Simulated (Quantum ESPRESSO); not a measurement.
A run of Quantum ESPRESSO 7.5 is set up as follows.

pw.in

```
&CONTROL
  calculation = 'scf'
  prefix = 'pwscf'
  outdir = './tmp'
  pseudo_dir = './pseudo'
  tprnfor = .true.
  tstress = .true.
  disk_io = 'low'
/
&SYSTEM
  ibrav = 0
  nat = 2
  ntyp = 2
  ecutwfc = 55
  ecutrho = 440
  nbnd = 21
  input_dft = 'pbesol'
  occupations = 'smearing'
  smearing = 'fd'
  degauss = 0.00367493
  nspin = 2
  starting_magnetization(1) = 0.3889
  starting_magnetization(2) = 0
/
&ELECTRONS
  conv_thr = 4d-10
  electron_maxstep = 120
  mixing_beta = 0.3
/
ATOMIC_SPECIES
Gd   157.2500 Gd.paw.z_18.atompaw.wentzcovitch.v1.2.upf
P     30.9738 P.pbe-n-rrkjus_psl.1.0.0.UPF
CELL_PARAMETERS angstrom
   0.0000000000    2.8699375197    2.8699375197
   2.8699375197    0.0000000000    2.8699375197
   2.8699375197    2.8699375197    0.0000000000
ATOMIC_POSITIONS crystal
Gd     0.0000000000    0.0000000000    0.0000000000
P      0.5000000000    0.5000000000    0.5000000000
K_POINTS automatic
8 8 8 0 0 0
```

File pp_density.in:

```
&INPUTPP
  prefix = 'pwscf'
  outdir = './tmp'
  filplot = 'density.dat'
  plot_num = 0
/
&PLOT
  nfile = 1
  filepp(1) = 'density.dat'
  iflag = 3
  output_format = 6
  fileout = 'density.cube'
/
```

pp_potential.in

```
&INPUTPP
  prefix = 'pwscf'
  outdir = './tmp'
  filplot = 'potential.dat'
  plot_num = 11
/
&PLOT
  nfile = 1
  filepp(1) = 'potential.dat'
  iflag = 3
  output_format = 6
  fileout = 'potential.cube'
/
```

The input pp_spin.in:

```
&INPUTPP
  prefix = 'pwscf'
  outdir = './tmp'
  filplot = 'spin.dat'
  plot_num = 6
/
&PLOT
  nfile = 1
  filepp(1) = 'spin.dat'
  iflag = 3
  output_format = 6
  fileout = 'spin.cube'
/
```

Potentials or basis: SSSP 1.3 efficiency PBE.

Launch:

```sh
$ OMP_NUM_THREADS=1 mpirun -n 2 pw.x -nk 2 -in pw.in > pw.out
$ OMP_NUM_THREADS=1 mpirun -n 1 pp.x -in pp_density.in > pp_density.out
$ OMP_NUM_THREADS=1 mpirun -n 1 pp.x -in pp_potential.in > pp_potential.out
$ OMP_NUM_THREADS=1 mpirun -n 1 pp.x -in pp_spin.in > pp_spin.out
```

**Question.** Estimate the band gap on the k mesh.

**Answer.** None (metal or under the smearing width).

**Question.** Predict the net moment.

**Answer.** 6.98 μB per cell.

Caveat: spin-orbit coupling is left out, which moves the levels of the heavy elements; a cell with one magnetic atom can't hold antiferromagnetic order, which such compounds often take; without U or exact exchange the f levels are misplaced, which can shift volumes. The state reached can hang on the start; a lower one may exist.

Cost: the PBEsol single point behind this (2 atoms in its input) took 53 s (wall time) on 2 MPI ranks of Intel Xeon 6975P-C (Granite Rapids). The host was shared with other jobs, which can slow a run.
